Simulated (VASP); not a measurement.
Crystal: TePtSe.

```xyz
3
Lattice="3.9077 0.0000 0.0000 -1.9538 3.3841 0.0000 0.0000 0.0000 5.3424" Properties=species:S:1:pos:R:3 pbc="T T T"
Pt    0.0000    2.2561    5.3023
Se    1.9538    1.1280    4.0330
Te    0.0000    0.0000    1.3496
```

The cell comes from a database or a generator and needn't be the stable form of this composition.

Base run:

```yaml
Program: VASP 6.6.1
Functional: PBEsol
Potentials_or_basis: VASP PAW PBE potentials, release 64 (Pt, Se, Te)
Cutoff: 520 eV
k_mesh: 6 × 6 × 4
Occupations: gaussian, width 0.05 eV
Spin: collinear spin, ferromagnetic start
Starting_moments: "[0.5, 0.0, 0.0] μB"
Hubbard_terms: Pt d U = 7 eV
```

Its results: pressure -6.4 GPa; largest force 0.381 eV/Å.

**Question.** The run is repeated on the same cell with these changes: further incar settings from ALGO = Normal; EDIFF = 1e-07 to ALGO = Normal; EDIFF = 1e-07; NBANDS = 22; fixed moment from none to 4 μB. What comes out?

**Answer.** Pressure 7.3 GPa; site moments Pt +1.20; Se +0.91; Te +0.88 μB; largest force 0.971 eV/Å.

Caveats: the PAW data sets were made with another functional, which shifts forces and pressure a little; the moment is held away from its start (some runs); the total moment is fixed, so each spin has its own Fermi level (some runs).

Of two timed runs behind this (PBEsol+U single point; inputs of 3 atoms), the shorter needed 39 s of wall time and the longer 55 s, on one MPI rank of AMD EPYC 9R45 (Zen 5). Launch command: `mpirun -np 1 vasp_std > vasp.out`. The hosts were shared, so the times are rough.
